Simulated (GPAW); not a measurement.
Runs of GPAW 26.7.0 on PtS2. It takes space group P-3m1 (No. 164, trigonal). Conventional cell: a = 3.543 Å, b = 3.543 Å, c = 5.039 Å, α = 90.00°, β = 90.00°, γ = 120.00°. Pt (site symmetry -3m) has 6 S at 2.34 Å as nearest neighbours. S (site symmetry 3m) is surrounded by 3 Pt at 2.34 Å. 

| task | level | potentials or basis | U | cell | k mesh | cutoff (eV) | smearing | optimizer | fmax | max steps | convergence | response ecut | gap on the mesh (eV) | pressure (GPa) | relaxed volume (Å³/atom) | largest force (eV/Å) |
| --- | --- | --- | --- | --- | --- | --- | --- | --- | --- | --- | --- | --- | --- | --- | --- | --- |
| relaxation of cell and atoms | PBEsol+D3 | PAW data sets generated in the run's folder for this functional, pw | - | relaxed | 6 × 6 × 4 | 600 | fermi-dirac 0.05 eV | BFGS | 0.02 eV/Å | 60 | density=1e-05 forces=0.0001 | - | none | 0.0 | 16.16 | - |
| optical spectrum | PBE+U | GPAW PAW data sets (gpaw-data 1.2.1), pw | Pt d U = 6.0 eV | as given | 7 × 7 × 4 | 400 | fermi-dirac 0.001 eV | - | - | - | - | 50 eV | (c) | - | - | - |
| optical spectrum | PBE+U | GPAW PAW data sets (gpaw-data 1.2.1), pw | Pt d U = 2.0 eV | as given | 7 × 7 × 4 | 400 | fermi-dirac 0.001 eV | - | - | - | - | 50 eV | (d) | - | - | - |
| optical spectrum | PBE | GPAW PAW data sets (gpaw-data 1.2.1), pw | - | as given | 7 × 7 × 4 | 400 | fermi-dirac 0.001 eV | - | - | - | - | 50 eV | (b) | - | - | - |
| relaxation of cell and atoms | PBEsol | PAW data sets generated in the run's folder for this functional, pw | - | relaxed | 6 × 6 × 4 | 600 | fermi-dirac 0.05 eV | BFGS | 0.02 eV/Å | 60 | density=1e-05 forces=0.0001 | - | 0.26 | 0.0 | 17.66 | 0.01 |
| band structure | LDA | the program's PAW data sets (release 1.2.1) made for this functional, pw | - | as given | 7 × 7 × 4 | 600 | fermi-dirac 0.05 eV | - | - | - | - | - | 0.70 | (a) | - | 0.76 |
| optical spectrum | PBE+U | GPAW PAW data sets (gpaw-data 1.2.1), pw | Pt d U = 4.0 eV | as given | 7 × 7 × 4 | 400 | fermi-dirac 0.001 eV | - | - | - | - | 50 eV | 0.73 | - | - | - |
| single point | TB-mBJ | GPAW PAW data sets for LDA (gpaw-data 1.2.1), pw | - | as given | 8 × 8 × 4 | 600 | fermi-dirac 0.05 eV | - | - | - | - | - | 1.29 | - | - | - |

Alike in all rows: no spin polarisation.

Q: Fill in the values left out.

A: (a) 3.1; (b) 0.81; (c) 0.68; (d) 0.77.

Caveats: spin-orbit coupling is left out, which moves the levels of the heavy elements (some runs); with so narrow a direct gap the onset needs a denser k mesh (some runs); the long-wavelength limit can be off by several per cent where d states take part (some runs); independent-particle spectra lack excitons (some runs); an odd mesh through Γ misses points on the zone boundary, where band edges often lie (some runs); response on these states lacks terms of the Hamiltonian (some runs); the real-space grid changes only in steps as the cell moves (some runs).

A k mesh can miss the band edges, and the runs leave out spin-orbit coupling on Pt.

A gap of «none» marks a metal or a gap under the smearing width.

Run times: 8 timed runs behind this (inputs of 3 atoms) took 55 s to 5.9 min of wall time each (median 2.8 min), on one thread of various AMD EPYC, Arm Neoverse and Intel Xeon processors. For example: LDA band structure, 55 s; TB-mBJ single point, 85 s; PBEsol+D3 cell relaxation, 5.4 min; PBEsol cell relaxation, 5.9 min. Each time covers all that its run computed. The hosts were shared, so the times are rough.
